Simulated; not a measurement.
Wanted: the native input for a run.

```yaml
Task: single point
Functional: PBE
Potentials_or_basis: built-in PAW
Cutoff: 350 eV
Density_cutoff: 1400 eV
k_mesh: 6 × 6 × 5
Occupations: fermi-dirac, width 0.05 eV
Spin: no spin polarisation
```

Crystal: SiO2.

```
CELL_PARAMETERS angstrom
5.06052 0.00000 0.00000
-2.53026 4.38254 0.00000
0.00000 0.00000 5.54135
ATOMIC_POSITIONS crystal
Si 0.50000 0.00000 0.00000
Si 0.50000 0.50000 0.66667
Si 0.00000 0.50000 0.33333
O 0.20861 0.79139 0.16667
O 0.20861 0.41721 0.50000
O 0.41721 0.20861 0.83333
O 0.79139 0.20861 0.16667
O 0.79139 0.58279 0.50000
O 0.58279 0.79139 0.83333
```

The cell comes from a database or a generator and needn't be the stable form of this composition.

One way to write it, as run:

input.yaml

```yaml
crystal:
  lattice:
    - [5.0605222284, 0.0, 0.0]
    - [-2.5302611142, 4.3825408062, 0.0]
    - [0.0, 0.0, 5.54135331]
  atoms:
    - { symbol: Si, position: [0.5, 0.0, 0.0] }
    - { symbol: Si, position: [0.5, 0.5, 0.6666666667] }
    - { symbol: Si, position: [0.0, 0.5, 0.3333333333] }
    - { symbol: O, position: [0.20860537, 0.79139463, 0.1666666667] }
    - { symbol: O, position: [0.20860537, 0.41721074, 0.5] }
    - { symbol: O, position: [0.41721074, 0.20860537, 0.8333333333] }
    - { symbol: O, position: [0.79139463, 0.20860537, 0.1666666667] }
    - { symbol: O, position: [0.79139463, 0.58278926, 0.5] }
    - { symbol: O, position: [0.58278926, 0.79139463, 0.8333333333] }
hamiltonian:
  xc: pbe
  pseudopotentials: { kind: paw }
kpoints:
  mp_grid: { grid: [6, 6, 5] }
scf:
  occupations: { method: fermi_dirac, width: 0.05 }
basis:
  ecutwfc: "350 eV"
output:
  forces: true
  stress: true
  eigenvalues: true
```

Potentials or basis: built-in PAW.

Run with:

```bash
$ dft run input.yaml --threads 4 --pin off --max-ram 11264MiB --backend cpu --events-out ev --progress --plain --runs-dir out
```

Results of the run:

The pressure is 4.9 GPa and the largest force is 0.247 eV/Å. The band gap on the k mesh is 5.70 eV, indirect (least direct gap 5.90 eV).

Caveat: odd divisions of the mesh miss points on the zone boundary, where band edges often lie, so the gap on the mesh can be too wide; the pressure holds a Pulay correction of +5.9 GPa for the finite cutoff; the cutoff lies under the one recommended for these potentials.

Wall time 1.7 s on 4 threads of Arm Neoverse V2, on a shared host, peak memory 0.36 GiB.
